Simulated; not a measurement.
Input and command of a calculation (plane waves; scalar-relativistic PAW potentials unless the input names others):

```yaml
crystal:
  lattice:
    - [17.0, 0.0, 0.0]
    - [0.0, 22.1, 0.0]
    - [0.0, 0.0, 3.9846188453]
  atoms:
    - { symbol: Al, position: [0.5, 0.7482393761, 0.0], spin: 0.3 }
    - { symbol: Al, position: [0.5, 0.4433640699, 0.0], spin: 0.3 }
    - { symbol: Al, position: [0.5, 0.1893834917, 0.0], spin: 0.3 }
    - { symbol: As, position: [0.5, 0.8094928288, 0.5], spin: 0.3 }
    - { symbol: As, position: [0.5, 0.5093241844, 0.5], spin: 0.3 }
    - { symbol: As, position: [0.5, 0.2585043042, 0.5], spin: 0.3 }
    - { symbol: Al, position: [0.3966997701, 0.5872640366, 0.5], spin: 0.3 }
    - { symbol: Al, position: [0.4239953826, 0.3536866783, 0.5], spin: 0.3 }
    - { symbol: As, position: [0.5735160431, 0.6482610275, 0.0], spin: 0.3 }
    - { symbol: As, position: [0.6388688811, 0.3910178962, 0.0], spin: 0.3 }
    - { symbol: Al, position: [0.6033002299, 0.5872640366, 0.5], spin: 0.3 }
    - { symbol: Al, position: [0.5760046174, 0.3536866783, 0.5], spin: 0.3 }
    - { symbol: As, position: [0.4264839569, 0.6482610275, 0.0], spin: 0.3 }
    - { symbol: As, position: [0.3611311189, 0.3910178962, 0.0], spin: 0.3 }
    - { symbol: Al, position: [0.3068772046, 0.4945086994, 0.0], spin: 0.3 }
    - { symbol: Al, position: [0.6931227954, 0.4945086994, 0.0], spin: 0.3 }
    - { symbol: As, position: [0.2618155528, 0.5461075345, 0.5], spin: 0.3 }
    - { symbol: As, position: [0.7381844472, 0.5461075345, 0.5], spin: 0.3 }
basis:
  ecutwfc: 420
kpoints:
  mp_grid: { grid: [1, 1, 10] }
hamiltonian:
  xc: pbesol
  dispersion: d4
scf:
  occupations: { method: gaussian, width: 0.05 }
  lower_state_search: "off"
output:
  forces: true
  eigenvalues: true
  stress: true
magnetization:
  spin_polarized: true
```

```bash
dft run input.yaml --threads 4 --pin off --max-ram 11264MiB --backend cpu --events-out ev --progress --plain --runs-dir out
```

Abridged log:
```
Basis set: ecut = 420 eV, 29349 PW (Γ), exchange–correlation on 240×300×54 points (8 copies of the dense FFT grid, shifted against one another)
Bands: 102, of which v1, the nominal top of the filled ones, is band 81 counted from 1 (80 counted from 0)
Symmetry: 4 space group operations
k-points: 6 of 10
SCF iter   1: F=—  HF=-48042.184394 eV  |F-HF|=—  |Δ(HF+E_count)|=         —  Δρ=1.40e-2 (↑1.33e-2 ↓1.40e-2) dr2=2.30e1  dr2_m=1.12e0  M=0.035 μB ∫|m|=0.300 μB  β_m=0.30  ethr=3.10e-3  ⟨swp⟩=8.2  Hψ=5210  notcnv=0  defer=2
spin=Collinear: Resta preconditioning applied to the charge; magnetization (m = ρ↑ − ρ↓) channel mixes plain (no charge-response kernel on spin).
SCF iter   2: F=—  HF=-48044.911476 eV  |F-HF|=—  |Δ(HF+E_count)|=    2.73e0  Δρ=1.32e-2 (↑1.29e-2 ↓1.32e-2) dr2=1.41e2  dr2_m=5.32e-1  M=0.585 μB ∫|m|=0.664 μB  β_m=0.30  ethr=3.10e-3  ⟨swp⟩=3.6  Hψ=1936  notcnv=0  defer=173
spin=Collinear: LDOS preconditioning applied to the charge; magnetization (m = ρ↑ − ρ↓) channel mixes plain (no charge-response kernel on spin).
SCF iter   3: F=—  HF=-48039.575046 eV  |F-HF|=—  |Δ(HF+E_count)|=    5.34e0  Δρ=7.38e-3 (↑7.22e-3 ↓7.38e-3) dr2=3.52e0  dr2_m=2.67e-1  M=0.357 μB ∫|m|=0.435 μB  β_m=0.30  ethr=3.10e-3  ⟨swp⟩=3.0  Hψ=1609  notcnv=0  defer=163
SCF iter   4: F=—  HF=-48038.726764 eV  |F-HF|=—  |Δ(HF+E_count)|=   8.48e-1  Δρ=3.62e-3 (↑3.62e-3 ↓3.62e-3) dr2=9.76e-1  dr2_m=1.32e-1  M=0.366 μB ∫|m|=0.426 μB  β_m=0.30  ethr=2.17e-3  ⟨swp⟩=3.2  Hψ=1923  notcnv=0  defer=162
SCF iter   5: F=—  HF=-48038.698613 eV  |F-HF|=—  |Δ(HF+E_count)|=   2.82e-2  Δρ=2.50e-3 (↑2.50e-3 ↓2.41e-3) dr2=1.99e-1  dr2_m=6.57e-2  M=0.286 μB ∫|m|=0.344 μB  β_m=0.30  ethr=6.02e-4  ⟨swp⟩=1.8  Hψ=1241  notcnv=0  defer=162
SCF iter   6: F=—  HF=-48038.704335 eV  |F-HF|=—  |Δ(HF+E_count)|=   5.72e-3  Δρ=1.70e-3 (↑1.70e-3 ↓1.69e-3) dr2=6.53e-2  dr2_m=3.27e-2  M=0.322 μB ∫|m|=0.363 μB  β_m=0.30  ethr=1.23e-4  ⟨swp⟩=2.0  Hψ=1291  notcnv=0  defer=162
SCF iter   7: F=—  HF=-48038.711000 eV  |F-HF|=—  |Δ(HF+E_count)|=   6.67e-3  Δρ=1.15e-3 (↑1.13e-3 ↓1.15e-3) dr2=8.99e-3  dr2_m=1.68e-2  M=0.356 μB ∫|m|=0.386 μB  β_m=0.30  ethr=4.03e-5  ⟨swp⟩=2.0  Hψ=1350  notcnv=0  defer=162
Mixer restart at iter 7: flushing history
spin-set hold released at iteration 7 (site moments contracting): the magnetisation degrees of freedom join the quasi-Newton model from the next iteration; the mixer history was flushed
SCF iter   8: F=—  HF=-48038.715448 eV  |F-HF|=—  |Δ(HF+E_count)|=   4.45e-3  Δρ=8.59e-4 (↑8.59e-4 ↓8.55e-4) dr2=6.31e-3  dr2_m=9.53e-3  M=0.398 μB ∫|m|=0.422 μB  β_m=0.65  ethr=5.55e-6  ⟨swp⟩=2.1  Hψ=1470  notcnv=0  defer=160
   ...
SCF iter  19: F=—  HF=-48038.796499 eV  |F-HF|=—  |Δ(HF+E_count)|=   4.05e-5  Δρ=1.24e-5 (↑8.65e-6 ↓1.24e-5) dr2=2.67e-5  dr2_m=3.17e-7  M=0.926 μB ∫|m|=0.981 μB  β_m=0.72  ethr=5.46e-7  ⟨swp⟩=1.3  Hψ=1062  notcnv=0  defer=160
SCF iter  20: F=—  HF=-48038.796521 eV  |F-HF|=—  |Δ(HF+E_count)|=   2.17e-5  Δρ=4.85e-6 (↑3.92e-6 ↓4.85e-6) dr2=1.22e-6  dr2_m=1.31e-7  M=0.923 μB ∫|m|=0.979 μB  β_m=0.69  ethr=1.65e-8  ⟨swp⟩=2.0  Hψ=1459  notcnv=0  defer=160
SCF iter  21: F=—  HF=-48038.796522 eV  |F-HF|=—  |Δ(HF+E_count)|=   1.27e-6  Δρ=2.92e-6 (↑2.92e-6 ↓2.27e-6) dr2=5.32e-7  dr2_m=6.06e-8  M=0.922 μB ∫|m|=0.977 μB  β_m=0.66  ethr=7.55e-10  ⟨swp⟩=2.4  Hψ=1886  notcnv=0  defer=160
SCF iter  22: F=—  HF=-48038.796523 eV  |F-HF|=—  |Δ(HF+E_count)|=   8.32e-7  Δρ=1.75e-6 (↑1.75e-6 ↓1.67e-6) dr2=1.99e-7  dr2_m=3.11e-8  M=0.921 μB ∫|m|=0.977 μB  β_m=0.58  ethr=3.29e-10  ⟨swp⟩=2.5  Hψ=1458  notcnv=0  defer=160
SCF iter  23: F=-48038.796523 eV  HF=-48038.796523 eV  |F-HF|=1.11e-7  |Δ(HF+E_count)|=   1.52e-7  Δρ=1.45e-6 (↑1.45e-6 ↓1.23e-6) dr2=2.10e-8  dr2_m=2.32e-8  M=0.920 μB ∫|m|=0.976 μB  β_m=0.76  ethr=6.17e-11  ⟨swp⟩=17.8  Hψ=6255  notcnv=0
SCF iter  24: F=-48038.796524 eV  HF=-48038.796524 eV  |F-HF|=2.24e-8  |Δ(HF+E_count)|=   2.23e-7  Δρ=9.02e-7 (↑8.96e-7 ↓9.02e-7) dr2=1.46e-8  dr2_m=1.03e-8  M=0.920 μB ∫|m|=0.976 μB  β_m=0.88  ethr=1.30e-11  ⟨swp⟩=3.7  Hψ=4075  notcnv=0
SCF iter  25: F=-48038.796524 eV  HF=-48038.796524 eV  |F-HF|=8.92e-9  |Δ(HF+E_count)|=   1.03e-7  Δρ=4.46e-7 (↑3.85e-7 ↓4.46e-7) dr2=1.02e-8  dr2_m=1.70e-9  M=0.919 μB ∫|m|=0.975 μB  β_m=0.73  ethr=9.02e-12  ⟨swp⟩=2.5  Hψ=3848  notcnv=0
SCF iter  26: F=-48038.796524 eV  HF=-48038.796524 eV  |F-HF|=1.84e-8  |Δ(HF+E_count)|=   1.32e-8  Δρ=2.04e-7 (↑1.34e-7 ↓2.04e-7) dr2=1.71e-9  dr2_m=2.10e-10  M=0.918 μB ∫|m|=0.974 μB  ethr=6.28e-12  ⟨swp⟩=1.6  Hψ=3546  notcnv=0
SCF 1 converged in 26 iterations: F = -48038.796524 eV  dr2 = 1.71e-9
SCF converged after 26 iterations
Magnetization: 0.9183 μB (81.4592 up, 80.5408 down)
Absolute magnetization: 0.9723 μB (∫|ρ↑−ρ↓|, with the PAW one-centre terms)
Spin contamination: 0.0393 ħ² per cell (⟨S²⟩ above its minimum at these occupations)
Per-site moments (μB) at R_I (Å): [(-0.00215147, 0.99358604), (-0.00072011, 1.01831873), (0.00081752, 1.03559411), (0.28435064, 0.99358604), (0.00460667, 1.01468345), (0.00069005, 1.01832434), (0.00345905, 1.01401716), (0.00033317, 0.99275118), (0.01778965, 1.01401716), (0.00047876, 0.99275118), (0.00345905, 1.01401716), (0.00033317, 0.99275118), (0.01778965, 1.01401716), (0.00047876, 0.99275118), (0.00059188, 0.99825756), (0.00059188, 0.99825756), (0.00215961, 0.99825756), (0.00215961, 0.99825756)]
Free energy (F): -48038.796524 eV
Harris-Foulkes:  -48038.796524 eV  (|F-HF|=1.84e-8)
Internal energy: -48038.789522 eV  (E = F + TS)
E sigma→0 (E₀):  -48038.793023 eV
Entropy (-TS):   -0.007001 eV (-0.389 meV/atom)
Fermi energy:    -1.370100 eV
  E_disp       = -2.060924  (pairwise vdW)
--- Forces (eV/Å), atoms counted from 1 ---
  atom   1  Al     0.00000000     0.00170921     0.00000000
  atom   2  Al     0.00000000     0.02384188     0.00000000
  atom   3  Al     0.00000000     0.03775300     0.00000000
  atom   4  As     0.00000000    -0.04970392     0.00000000
  atom   5  As     0.00000000    -0.03163171     0.00000000
  atom   6  As     0.00000000     0.02813846     0.00000000
  atom   7  Al     0.01548526    -0.01853294     0.00000000
  atom   8  Al    -0.00662411     0.04673390     0.00000000
  atom   9  As    -0.01496690    -0.03973891     0.00000000
  atom  10  As    -0.03410592     0.01311753     0.00000000
  atom  11  Al    -0.01548526    -0.01853294     0.00000000
  atom  12  Al     0.00662411     0.04673390     0.00000000
  atom  13  As     0.01496690    -0.03973891     0.00000000
  atom  14  As     0.03410592     0.01311753     0.00000000
  atom  15  Al     0.04634862     0.00845682     0.00000000
  atom  16  Al    -0.04634862     0.00845682     0.00000000
  atom  17  As     0.04550849    -0.01509197     0.00000000
  atom  18  As    -0.04550849    -0.01509197     0.00000000
--- Stress (GPa, compression-positive) ---
       -0.103608       0.000000       0.000000
        0.000000      -0.178336       0.000000
        0.000000       0.000000      -0.238325
  P = ⅓ Tr σ = -0.1734 GPa (-1.734 kbar)
```

Apart from outputs, empty bands and the relaxation, which only the reference makes, the input differs from a reference run on usual settings in kpoints.mp_grid.grid: [1, 1, 8] → [1, 1, 10]; hamiltonian.dispersion: not typed → "d4". The reference, at the same geometry, ended its own course with pressure -0.01 GPa (averaged over a cell that holds vacuum), largest force 0.012 eV/Å, no gap on the mesh. This run converged in 26 SCF iterations with an energy at zero smearing 114 meV/atom below the reference's (the Hamiltonian itself differs), pressure -0.17 GPa (averaged over a cell that holds vacuum), largest force 0.050 eV/Å, no gap on the mesh.

Time: 2.6 min on 4 threads of Arm Neoverse V1 (shared host), peak memory 3.5 GiB.